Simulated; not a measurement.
## OsO2: enthalpy against pressure

OsO2, P4_2/mnm, a = 4.509 Å, c = 3.206 Å. The structure is a Materials Project entry; whether it is the stable form wasn't checked. The program: PBE, PAW, 420 eV, Γ-centred 8×8×12 mesh on 6 atoms, Gaussian smearing 0.10 eV; no spin polarisation. Cell and atoms are relaxed at each pressure, and no other structure is tried, so the rows at high pressure may lie past a change of phase. y is the enthalpy over the state at zero pressure; there V0 = 10.861 Å³/atom. The pressures are the targets, met within 0.02 GPa.

| P (GPa) | y (eV/atom) |
| --- | --- |
| -3.0 | -0.2045 |
| 0.0 | 0.0000 |
| 3.0 | 0.2023 |
| 8.0 | 0.5348 |
| 15.0 | 0.9914 |
| 30.0 | ? |
| 60.0 | 3.7380 |

Fit y = c1 P + c2 P² + c3 P³ to the other rows, say what c1 and c2 mean, and predict the missing value.

Least squares on the rows shown. y = 0.067788 P − 0.00012025 P² + 4.7973×10⁻⁷ P³. Since dH/dP = V, c1 is V0: 0.067788 eV/GPa × 160.2 = 10.860 Å³ against 10.861; c2 = −V0/(2B0) gives B0 = 282 GPa, where a Birch–Murnaghan fit to the volumes of the same runs (not shown) gives 274 GPa. At P = 30.0 the fit asked for gives 1.9384 eV/atom. The run gave 1.9399 eV/atom, so the fit is 0.0015 eV/atom too low, 0.038 % of the span of the series, against an rms of 0.00003 eV/atom on the fitted rows. With a term in P⁴ added, a fit to the same known rows predicts 1.9395 eV/atom, so most of the miss is curvature that the known rows already hold.

Spin–orbit coupling is left out, which can shift energies with elements as heavy as these.

Cost: 7 of the runs behind this (inputs of 6 atoms) took 59 to 78 s of wall time each (median 65 s), on one thread of Arm Neoverse V2 (where recorded). Among them: PBE cell relaxation, 65 s. Some hosts were shared, so the times are rough. The program was a development build.
